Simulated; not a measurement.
# A sublattice moved along a line in LiCNO

Level of theory: DFT LDA, scalar-relativistic, plane waves, PAW. Cutoff 420 eV, Γ-centred 9×9×9 k-points, Gaussian smearing of 0.05 eV. No spin polarisation. Energies are free energies at this smearing, counted from the undisturbed cell; pressure is positive in compression.

The starting cell (as given, not relaxed at this level; it stands at -6.1 GPa, and it needn't be the usual structure):

```
Li C N O
1.0
     1.64399    0.94916    4.76205
    -1.64399    0.94916    4.76205
     0.00000   -1.89831    4.76205
Li C N O
1 1 1 1
Direct
  0.00526 0.00526 0.00526
  0.49746 0.49746 0.49746
  0.41396 0.41396 0.41396
  0.58332 0.58332 0.58332
```

Every N atom is moved by x along the Cartesian unit vector (0.000, 0.000, 1.000); the cell and all other atoms stay fixed.

| x (Å) | ΔE (meV/cell) | force along x on the moved atoms (eV/Å) |
| --- | --- | --- |
| -0.2000 | 1329.4 | 10.25 |
| -0.1500 | 843.3 | 9.10 |
| -0.1000 | 431.3 | 7.25 |
| -0.0500 | 133.1 | 4.51 |
| 0.0000 | 0.0 | 0.60 |
| 0.0500 | 98.2 | -4.81 |
| 0.1000 | 513.4 | -12.17 |
| 0.1500 | 1357.3 | -22.08 |
| 0.1750 | 1984.3 | -28.23 |
| 0.2000 | 2777.1 | -35.36 |

Cost: 10 of the runs behind this (LDA single point; inputs of 4 atoms) needed 5.1 to 5.6 s of wall time each (median 5.3 s), on one thread (processor not recorded). The program was a development build.
